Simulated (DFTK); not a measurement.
## TiPd: band structure with PBEsol

Crystal: TiPd.

```xyz
2
Lattice="2.8147 0.0000 0.0000 0.0000 2.8147 0.0000 0.0000 0.0000 3.8658" Properties=species:S:1:pos:R:3 pbc="T T T"
Pd    1.4074    1.4074    1.9329
Ti    0.0000    0.0000    0.0000
```

The cell comes from a database or a generator and needn't be the stable form of this composition.

```yaml
Program: DFTK 0.8.2
Task: band structure
Functional: PBEsol
Potentials_or_basis: SG15 1.2 (PBE)
Cutoff: 1225 eV
k_mesh: 7 × 7 × 6
Occupations: fermi-dirac, width 0.05 eV
Spin: no spin polarisation
Valence_electrons: Pd 18, Ti 12
SCF_tolerance_on_the_density: 1e-06
```

- Pressure: -3.9 GPa
- Band gap on the k mesh: none (metal or under the smearing width)

Stress tensor (GPa, compression positive):
```
-3.54  0.00  0.00
 0.00 -3.54  0.00
 0.00  0.00 -4.49
```

Levels at the corners of the path, in eV from the Fermi level:
| point | band 13 | band 14 | band 15 | band 16 | band 17 | band 18 |
| --- | --- | --- | --- | --- | --- | --- |
| Γ | -2.92 | -1.85 | -0.47 | 0.63 | 2.76 | 2.76 |
| X | -2.77 | -2.40 | -0.85 | -0.50 | 1.17 | 1.40 |
| M | -0.89 | 0.46 | 2.32 | 2.32 | 2.46 | 2.46 |
| Γ | -2.92 | -1.85 | -0.47 | 0.63 | 2.76 | 2.76 |
| Z | -2.64 | -2.64 | -1.78 | -1.08 | 1.03 | 1.72 |
| R | -2.87 | -0.04 | 0.06 | 0.17 | 0.43 | 2.24 |
| A | -2.23 | -1.09 | -1.09 | -0.89 | 2.04 | 3.91 |
| Z | -2.64 | -2.64 | -1.78 | -1.08 | 1.03 | 1.72 |
| X | -2.77 | -2.40 | -0.85 | -0.50 | 1.17 | 1.40 |
| R | -2.87 | -0.04 | 0.06 | 0.17 | 0.43 | 2.24 |
| M | -0.89 | 0.46 | 2.32 | 2.32 | 2.46 | 2.46 |
| A | -2.23 | -1.09 | -1.09 | -0.89 | 2.04 | 3.91 |

Wall time 2.2 min on 1 thread of Intel(R) Xeon(R) 6975P-C (Granite Rapids), on a shared host, peak memory 1.9 GiB.

Caveat: the potentials were made for another functional, which shifts forces and pressure.
